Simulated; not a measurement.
**RbLuSe₂ in the NaFeO2-type structure**

**What was measured.** A measured cell of trigonal RbLuSe2 (space group R-3m) at 153 K, from the Crystallography Open Database (2002, doi:10.1021/ic020324j), has a, c = 4.129, 23.614 Å and 29.06 Å³/atom.

The computed numbers are results of PBE, scalar-relativistic (no spin polarisation) in a plane-wave PAW code at 420 eV, 10×10×10 k-mesh, Gaussian smearing of 0.05 eV; PAW files: the program's generated set soft_2.

```yaml
crystal:
  lattice:
    - [2.08442, 1.20344, 7.97645]
    - [-2.08442, 1.20344, 7.97645]
    - [0.00000, -2.40689, 7.97645]
  atoms:
    - { symbol: Rb, position: [0.50000, 0.50000, 0.50000] }
    - { symbol: Lu, position: [0.00000, 0.00000, 0.00000] }
    - { symbol: Se, position: [0.26915, 0.26915, 0.26915] }
    - { symbol: Se, position: [0.73085, 0.73085, 0.73085] }
```

The start was a prototype's sites filled with these elements; the Crystallography Open Database holds the compound in this structure.

The geometry was relaxed with PBE and stays fixed; the gap of the first row includes a band path, the others are on their meshes. A negative pressure means that the level wants a smaller cell.

```json
{"level": "PBE", "k-mesh": "10×10×10", "gap (eV)": "1.99", "P (GPa)": "0.0", "f electrons (Löwdin)": "14.00", "rough cost (core-min)": "–"}
{"level": "LDA", "k-mesh": "10×10×10", "gap (eV)": "1.82", "P (GPa)": "-3.9", "f electrons (Löwdin)": "14.00", "rough cost (core-min)": "0.3"}
{"level": "PBE with spin–orbit coupling", "k-mesh": "10×10×10", "gap (eV)": "1.83", "P (GPa)": "-0.1", "f electrons (Löwdin)": "14.00", "rough cost (core-min)": "2.7"}
{"level": "r²SCAN", "k-mesh": "10×10×10, 500 eV", "gap (eV)": "2.40", "P (GPa)": "-0.9", "f electrons (Löwdin)": "14.00", "rough cost (core-min)": "0.7"}
```

Problem. Give the gap and the pressure for PBEsol (10×10×10).

Solution. Gap 1.90 eV, pressure -2.2 GPa; cost of the order of 19 core-seconds.

**Reading the ladder.**

To first order a pressure P at this geometry moves the equilibrium volume by ΔV/V ≈ P/B0, with B0 = 37 GPa from PBE's equation of state: r²SCAN −0.91/36.7 = −2.5 %, about 29.3 Å³/atom; PBEsol −2.20/36.7 = −6.0 %, about 28.2 Å³/atom; LDA −3.95/36.7 = −10.8 %, about 26.8 Å³/atom (from 30.01). These are estimates, not relaxations, and those over 6 % overshoot where the cell shrinks, since it stiffens.

The database's cell has 29.06 Å³/atom; among these estimates r²SCAN comes closest.

The pressures rise from LDA over PBEsol to PBE. The gradient terms favour an uneven density and so weaken the binding; PBEsol's are smaller than PBE's, and LDA has none.

Spin–orbit coupling narrows the gap on the mesh by 0.16 eV: it mixes and splits the levels near the band edges, and the outer parts move into the gap.

**Comparison.** The computed cell (4.169, 23.929 Å, 30.01 Å³/atom) differs from the database's by +3.3 % in volume, about +1.1 % in length. PBE usually overestimates volumes by a few per cent.

Kohn–Sham gaps of semilocal functionals lie under measured ones, often by a third or more.

Pressures are a third of the stress tensor's trace; costs are rough, on shared cores (Intel(R) Xeon(R) 6975P-C (Granite Rapids)).
